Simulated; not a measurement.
## K2TiSi3O9: ⁴¹K nuclear quadrupole resonance

Cell: a computed structure from the Materials Project (it need not be an observed phase), taken as it stands.

Space group R3:H (No. 146); a = 10.1687, c = 15.0195 Å, γ = 120.00°.

```csv
site,Wyckoff,site symmetry,x,y,z
K1,9b,1,0.1054,0.4360,0.6642
K4,3a,3.,0.0000,0.0000,0.4965
Ti5,3a,3.,0.0000,0.0000,0.2224
Ti6,3a,3.,0.0000,0.0000,0.7408
Si7,9b,1,0.0105,0.6090,0.4995
Si10,9b,1,0.2155,0.3183,0.3335
O13,9b,1,0.9528,0.8232,0.1471
O14,9b,1,0.7212,0.9691,0.4361
O16,9b,1,0.3374,0.3612,0.6050
O18,9b,1,0.1839,0.0764,0.6640
O19,9b,1,0.0951,0.1839,0.8155
O26,9b,1,0.8204,0.8742,0.3006
```

One atom of each set is listed; the run and its k-mesh use a cell of 30 atoms with edges of 7.72, 7.72, 7.72 Å.

Level of theory: DFT, r2SCAN, plane waves and PAW, scalar-relativistic, 500 eV cutoff, Γ-centred 3×3×3 k-points, Fermi–Dirac smearing 0.02 eV.

⁴¹K: I = 3/2, Q = 73.40 mb (year-2017 value). Static lattice, zero field.

Sites with a gradient: K1 (3 atoms; 6 O at 2.78–3.02 Å; also 2 O at 3.35–3.39 Å); K4 (1 atom; 9 O at 2.84–3.36 Å).

(1) The simulated spectrum has lines at 0.660, 1.55 MHz. Sort them into the sets that belong together, and say which site each set most likely comes from.

## Answers

(1) For I = 3/2 there is one line, ν = (|C_Q|/2)(1 + η²/3)^½. K1: 1.55 MHz (|C_Q| = 2.99 MHz, η = 0.46). K4: 0.660 MHz (|C_Q| = 1.32 MHz, η = 0.00).

The sites follow from the calculation. An axis of threefold or higher order runs through K4, so V_zz lies along it and η is zero. Like point charges on the first shell alone (each adding as 1/d³) would put K4 above K1: the covalent part of each bond and the atoms beyond the first shell count as well.

The largest force is 0.4 eV/Å, so the atoms aren't at the calculated equilibrium and relaxing them would move these values.

A run of the calculation behind this (30 atoms in its input) took 2.4 min on one thread of Arm Neoverse V1. The command was `dft run input.yaml --threads 1 --pin off --max-ram 2560MiB --backend cpu --events-out ev --progress --plain --runs-dir out`. The host was shared, and the program was a development build.
